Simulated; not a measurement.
The system is ErBi.

```
CELL_PARAMETERS angstrom
0.00000 3.09300 3.09300
3.09300 0.00000 3.09300
3.09300 3.09300 0.00000
ATOMIC_POSITIONS crystal
Bi 0.00000 0.00000 0.00000
Er 0.50000 0.50000 0.50000
```

Alike in all runs: program unnamed; functional PBE; potentials or basis built-in PAW; cutoff 420 eV (not typed: the program's choice for these potentials); k mesh 8 × 8 × 8; occupations fermi-dirac, width 0.05 eV.

Starts and where they ended:

| start | free energy over the lowest (meV/atom) | net moment (μB) | site or absolute moments (μB) | gap |
| --- | --- | --- | --- | --- |
| collinear spin, ferromagnetic start of up to 3 μB | 0.0 | 2.67 | Bi +0.01; Er +2.63 | none (metal or under the smearing width) |
| no spin polarisation | 725.5 | - | - | none (metal or under the smearing width) |
| collinear spin, random start of up to 0.46 μB | 0.0 | -2.67 | Bi -0.01; Er -2.63 | none (metal or under the smearing width) |

Allowing spin polarisation gains 725 meV/atom. A still lower state may exist.

Caveats: spin-orbit coupling is left out, which moves the levels of the heavy elements; without U or exact exchange the f levels are misplaced, which can close gaps and shift moments and volumes; the magnetic or orbital state may not be the lowest (some runs).

Cost: 3 timed runs behind this (PBE single point; inputs of 2 atoms) took 0.84 to 60 s of wall time each, on 2 threads of Intel Xeon 6975P-C (Granite Rapids). Launch command: `dft run input.yaml --threads 2 --pin off --max-ram 5632MiB --backend cpu --events-out ev --progress --plain --runs-dir out`. The hosts were shared, so the times are rough. The program was a development build.
